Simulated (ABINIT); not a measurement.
# LuSe (Fm-3m) in ABINIT: single point with PBEsol

Aim: the single point of LuSe with PBEsol.

Everything below comes from runs of ABINIT 10.8.3 (patched build). Logs are shortened: lines on timing, memory, paths and dates and some standing lists are left out, and cuts for length are marked. The log counts tension as positive stress, the text compression.

### 1 The cell of the first run

It takes space group Fm-3m (No. 225, cubic). Conventional cell: a = 5.649 Å, b = 5.649 Å, c = 5.649 Å, α = 90.00°, β = 90.00°, γ = 90.00°. Lu (site symmetry m-3m) has 6 Se at 2.82 Å as nearest neighbours. Se (site symmetry m-3m) has 6 Lu at 2.82 Å as nearest neighbours.

### 2 Single point, PBEsol, spin-orbit coupling, no magnetisation (cell stretched)

The input, run.abi:

```
# Pseudopotentials
pp_dirpath "./"
pseudos "Lu.GGA_PBE-JTH.xml, Se.GGA_PBE-JTH.xml"

# Structure
acell 7.548912893 7.548912893 7.548912893
rprim
     0.0000000000     0.7071067812     0.7071067812
     0.7071067812     0.0000000000     0.7071067812
     0.7071067812     0.7071067812     0.0000000000
ntypat 2
znucl 71 34
natom 2
typat 1 2
xred
     0.0000000000     0.0000000000     0.0000000000
     0.5000000000     0.5000000000     0.5000000000
chkprim 0
chksymtnons 0
tolsym 1.0e-6

# Plane-wave basis
ecut 489.804952 eV
pawecutdg 36.0

# k points
kptopt 4
ngkpt 6 6 6
nshiftk 1
shiftk 0.0 0.0 0.0

# Exchange and correlation
ixc -116133

# Bands and occupations
nband 40
occopt 3
tsmear 0.00183747

# Spin
nspinor 2
nspden 1
pawspnorb 1

# SCF cycle
nstep 100
tolvrs 1.0e-9

# Output
iomode 3
prtwf 0
prtden 0
prteig 0
prtebands 0
enunit 1
```

Potentials or basis: JTH PAW PBE v2.0.

The run is started by

```console
$ abinit run.abi > log 2>&1
```

run.abo:

```text
.Version 10.8.3 of ABINIT
 Symmetries : space group F4 3 2 (#209); Bravais cF (face-center cubic)
================================================================================
 Values of the parameters that define the memory need of the present run
     intxc =       0    ionmov =       0      iscf =      17    lmnmax =      32
     lnmax =       8     mgfft =      30  mpssoang =       4    mqgrid =    3001
     natom =       2  nloc_mem =       2    nspden =       1   nspinor =       2
    nsppol =       1      nsym =      24    n1xccc =       1    ntypat =       2
    occopt =       3   xclevel =       2
       mpw =        1125          nfft =       27000          nkpt =          17
 PAW method is used; the additional fine FFT grid is defined by:
   mgfftf=        45    nfftf =     91125
================================================================================
================================================================================

--------------------------------------------------------------------------------
------------- Echo of variables that govern the present computation ------------
--------------------------------------------------------------------------------
 -outvars: echo values of preprocessed input variables --------
            acell      7.5489128930E+00  7.5489128930E+00  7.5489128930E+00 Bohr
              amu      1.74967000E+02  7.89600000E+01
          chkprim           0
      chksymtnons           0
             ecut      1.80000000E+01 Hartree
           enunit           1
              ixc     -116133
           kptopt           4
         kptrlatt        6    0    0      0    6    0      0    0    6
          kptrlen      4.52934774E+01
            natom           2
            nband          40
            ngfft          30      30      30
          ngfftdg          45      45      45
             nkpt          17
          nspinor           2
            nstep         100
             nsym          24
           ntypat           2
           occopt           3
        pawcpxocc           2
        pawecutdg      3.60000000E+01 Hartree
        pawspnorb           1
         pawxcdev           0
           prtden           0
        prtebands           0
           prteig           0
            prtwf           0
            rprim      0.0000000000E+00  7.0710678120E-01  7.0710678120E-01
                       7.0710678120E-01  0.0000000000E+00  7.0710678120E-01
                       7.0710678120E-01  7.0710678120E-01  0.0000000000E+00
          spgroup         209
           tolsym      1.00000000E-06
           tolvrs      1.00000000E-09
           tsmear      1.83747000E-03 Hartree
            typat      1  2
           useylm           1
           xangst      0.0000000000E+00  0.0000000000E+00  0.0000000000E+00
                       2.8246884160E+00  2.8246884160E+00  2.8246884160E+00
            xcart      0.0000000000E+00  0.0000000000E+00  0.0000000000E+00
                       5.3378874973E+00  5.3378874973E+00  5.3378874973E+00
             xred      0.0000000000E+00  0.0000000000E+00  0.0000000000E+00
                       5.0000000000E-01  5.0000000000E-01  5.0000000000E-01
            znucl       71.00000   34.00000

================================================================================

 chkinp: Checking input parameters for consistency.

================================================================================
== DATASET  1 ==================================================================

--- !DatasetInfo
iteration_state: {dtset: 1, }
dimensions: {natom: 2, nkpt: 17, mband: 40, nsppol: 1, nspinor: 2, nspden: 1, mpw: 1125, }
cutoff_energies: {ecut:  18.0, pawecutdg:  36.0, }
electrons: {nelect:   3.10000000E+01, charge:   0.00000000E+00, occopt:   3.00000000E+00, tsmear:   1.83747000E-03, }
meta: {optdriver: 0, ionmov: 0, optcell: 0, iscf: 17, paral_kgb: 0, }
...

 Real(R)+Recip(G) space primitive vectors, cartesian coordinates (Bohr,Bohr^-1):
 R(1)=  0.0000000  5.3378875  5.3378875  G(1)= -0.0936700  0.0936700  0.0936700
 R(2)=  5.3378875  0.0000000  5.3378875  G(2)=  0.0936700 -0.0936700  0.0936700
 R(3)=  5.3378875  5.3378875  0.0000000  G(3)=  0.0936700  0.0936700 -0.0936700
 Unit cell volume ucvol=  3.0418532E+02 bohr^3
 Angles (23,13,12)=  6.00000000E+01  6.00000000E+01  6.00000000E+01 degrees

 Coarse grid specifications (used for wave-functions):

 getcut: wavevector=  0.0000  0.0000  0.0000  ngfft=  30  30  30
         ecut(hartree)=     18.000   => boxcut(ratio)=   2.08314

 Fine grid specifications (used for densities):

 getcut: wavevector=  0.0000  0.0000  0.0000  ngfft=  45  45  45
         ecut(hartree)=     36.000   => boxcut(ratio)=   2.15800
[... 80 lines left out ...]
 ETOT 51  -287.38451329771     5.309E-11 4.302E-05 1.974E-09
 ETOT 52  -287.38451329769     2.160E-11 3.052E-05 2.124E-09
 ETOT 53  -287.38451329762     7.162E-11 3.796E-05 7.694E-11

 At SCF step   53       nres2   =  7.69E-11 < tolvrs=  1.00E-09 =>converged.

 Cartesian components of stress tensor (hartree/bohr^3)
  sigma(1 1)=  1.19314592E-04  sigma(3 2)=  0.00000000E+00
  sigma(2 2)=  1.19314592E-04  sigma(3 1)=  0.00000000E+00
  sigma(3 3)=  1.19314592E-04  sigma(2 1)=  0.00000000E+00

--- !ResultsGS
iteration_state: {dtset: 1, }
comment   : Summary of ground state results
lattice_vectors:
- [  0.0000000,   5.3378875,   5.3378875, ]
- [  5.3378875,   0.0000000,   5.3378875, ]
- [  5.3378875,   5.3378875,   0.0000000, ]
lattice_lengths: [   7.54891,    7.54891,    7.54891, ]
lattice_angles: [ 60.000,  60.000,  60.000, ] # degrees, (23, 13, 12)
lattice_volume:   3.0418532E+02
convergence: {deltae:  7.162E-11, res2:  7.694E-11, residm:  3.796E-05, diffor: null, }
etotal    :  -2.87384513E+02
entropy   :   0.00000000E+00
fermie    :   2.36601708E-01
cartesian_stress_tensor: # hartree/bohr^3
- [  1.19314592E-04,   0.00000000E+00,   0.00000000E+00, ]
- [  0.00000000E+00,   1.19314592E-04,   0.00000000E+00, ]
- [  0.00000000E+00,   0.00000000E+00,   1.19314592E-04, ]
pressure_GPa:  -3.5104E+00
xred      :
- [  0.0000E+00,   0.0000E+00,   0.0000E+00, Lu]
- [  5.0000E-01,   5.0000E-01,   5.0000E-01, Se]
cartesian_forces: # hartree/bohr
- [ -9.14638758E-49,  -9.85234834E-32,   1.97046967E-31, ]
- [  9.14638758E-49,   9.85234834E-32,  -1.97046967E-31, ]
force_length_stats: {min:   2.20305206E-31, max:   2.20305206E-31, mean:   2.20305206E-31, }
...

 Integrated electronic density in atomic spheres:
 ------------------------------------------------
 Atom  Sphere_radius  Integrated_density
    1        2.50723         22.73853944
    2        2.21132          4.06294731

================================================================================

 ----iterations are completed or convergence reached----

 Mean square residual over all n,k,spin=   11.860E-08; max=  37.959E-06
 reduced coordinates (array xred) for    2 atoms
       0.000000000000      0.000000000000      0.000000000000
       0.500000000000      0.500000000000      0.500000000000
 rms dE/dt=  1.0518E-30; max dE/dt=  1.0518E-30; dE/dt below (all hartree)
    1      -0.000000000000     -0.000000000000      0.000000000000
    2       0.000000000000      0.000000000000      0.000000000000

 cartesian coordinates (angstrom) at end:
    1      0.00000000000000     0.00000000000000     0.00000000000000
    2      2.82468841603394     2.82468841603394     2.82468841603394

 cartesian forces (hartree/bohr) at end:
    1     -0.00000000000000    -0.00000000000000     0.00000000000000
    2      0.00000000000000     0.00000000000000    -0.00000000000000
 frms,max,avg= 1.2719327E-31 1.9704697E-31   0.000E+00  0.000E+00  0.000E+00 h/b

 cartesian forces (eV/Angstrom) at end:
    1     -0.00000000000000    -0.00000000000000     0.00000000000000
    2      0.00000000000000     0.00000000000000    -0.00000000000000
 frms,max,avg= 6.5405409E-30 1.0132562E-29   0.000E+00  0.000E+00  0.000E+00 e/A
 length scales=  7.548912893000  7.548912893000  7.548912893000 bohr
              =  3.994712667357  3.994712667357  3.994712667357 angstroms
 Fermi (or HOMO) energy (eV) =   6.43826   Average Vxc (eV)= -10.78343
 Eigenvalues (   eV  ) for nkpt=  17  k points:
 kpt#   1, nband= 40, wtk=  0.00463, kpt=  0.0000  0.0000  0.0000 (reduced coord)
 -50.99273  -50.99273  -26.01774  -26.01774  -19.72918  -19.72918  -19.72918  -19.72918
  -9.26061   -9.26061   -0.59561   -0.59561   -0.59561   -0.59561   -0.53796   -0.53796
   0.77499    0.77499    0.93688    0.93688    0.93688    0.93688    0.98063    0.98063
   3.26138    3.26138    3.73176    3.73176    3.73176    3.73176    6.17115    6.17115
   6.17115    6.17115    6.34486    6.34486    6.39518    6.39518    7.12529    7.12529
 prteigrs : prtvol=0 or 1, do not print more k-points.

--- !EnergyTerms
iteration_state     : {dtset: 1, }
comment             : Components of total free energy in Hartree
kinetic             :  1.77567713742551E+01
hartree             :  7.55227690636822E+01
xc                  : -1.18360878407662E+01
Ewald energy        : -1.57249178543191E+02
psp_core            :  1.07844994132446E+01
local_psp           : -1.81655593998331E+02
PAW spherical_terms : -4.07075083193210E+01
internal            : -2.87384328850427E+02
'-kT*entropy'       : -1.80138222096996E-04
total_energy        : -2.87384508988649E+02
total_energy_eV     : -7.82013087520174E+03
...

--- !EnergyTermsDC
iteration_state     : {dtset: 1, }
comment             : '"Double-counting" decomposition of free energy'
band_energy         : -8.56706502219014E+00
Ewald energy        : -1.57249178543191E+02
psp_core            :  1.07844994132446E+01
xc_dc               : -7.64587326903141E+01
PAW spherical_terms : -5.58938563169443E+01
internal            : -2.87384333159395E+02
'-kT*entropy'       : -1.80138222096996E-04
total_energy_dc     : -2.87384513297617E+02
total_energy_dc_eV  : -7.82013099245472E+03
...

--- !EnergyTermsWithPAWCore
iteration_state     : {dtset: 1, }
comment             : 'Components of total free energy, including PAW core contributions'
Total energy        : -1.69877017977555E+04
Total energy DC     : -1.69877018020644E+04
Total energy (eV)   : -4.62258915050270E+05
Total energy DC (eV): -4.62258915167523E+05
...

 Cartesian components of stress tensor (hartree/bohr^3)
  sigma(1 1)=  1.19314592E-04  sigma(3 2)=  0.00000000E+00
  sigma(2 2)=  1.19314592E-04  sigma(3 1)=  0.00000000E+00
  sigma(3 3)=  1.19314592E-04  sigma(2 1)=  0.00000000E+00

-Cartesian components of stress tensor (GPa)         [Pressure= -3.5104E+00 GPa]
- sigma(1 1)=  3.51035650E+00  sigma(3 2)=  0.00000000E+00
- sigma(2 2)=  3.51035650E+00  sigma(3 1)=  0.00000000E+00
- sigma(3 3)=  3.51035650E+00  sigma(2 1)=  0.00000000E+00

== END DATASET(S) ==============================================================
================================================================================

 -outvars: echo values of variables after computation  --------
            acell      7.5489128930E+00  7.5489128930E+00  7.5489128930E+00 Bohr
           etotal     -2.8738451330E+02
            fcart     -9.1463875787E-49 -9.8523483384E-32  1.9704696677E-31
                       9.1463875787E-49  9.8523483384E-32 -1.9704696677E-31
            rprim      0.0000000000E+00  7.0710678120E-01  7.0710678120E-01
                       7.0710678120E-01  0.0000000000E+00  7.0710678120E-01
                       7.0710678120E-01  7.0710678120E-01  0.0000000000E+00
           strten      1.1931459238E-04  1.1931459238E-04  1.1931459238E-04
                       0.0000000000E+00  0.0000000000E+00  0.0000000000E+00
           xangst      0.0000000000E+00  0.0000000000E+00  0.0000000000E+00
                       2.8246884160E+00  2.8246884160E+00  2.8246884160E+00
             xred      0.0000000000E+00  0.0000000000E+00  0.0000000000E+00
                       5.0000000000E-01  5.0000000000E-01  5.0000000000E-01
 Calculation completed.
```

Run time: 4.6 min. Hardware: 1 thread of Arm Neoverse V1, shared host; peak memory 0.15 GiB.

What came out:

```
Free energy                                           : -7820.1310 eV
Band gap on the k mesh                                : none (metal or under the smearing width)
Valence electrons inside the program's atomic spheres : Lu 22.74; Se 4.06
```

Levels at points of the mesh, in eV from the Fermi level:
| k point | band 30 | band 31 | band 32 | band 33 | band 34 | band 35 |
| --- | --- | --- | --- | --- | --- | --- |
| (0.00, 0.00, 0.00) | -2.71 | -0.27 | -0.27 | -0.27 | -0.27 | -0.09 |
| (0.50, 0.00, 0.00) | -4.98 | 1.49 | 1.49 | 2.39 | 2.39 | 2.58 |
| (0.50, 0.50, 0.00) | -3.84 | -2.29 | -2.29 | 0.88 | 0.88 | 1.88 |

Caveat: the cutoff is too short for stress, so the log's stress isn't used; the PAW data sets were made with another functional, which shifts forces and pressure a little.
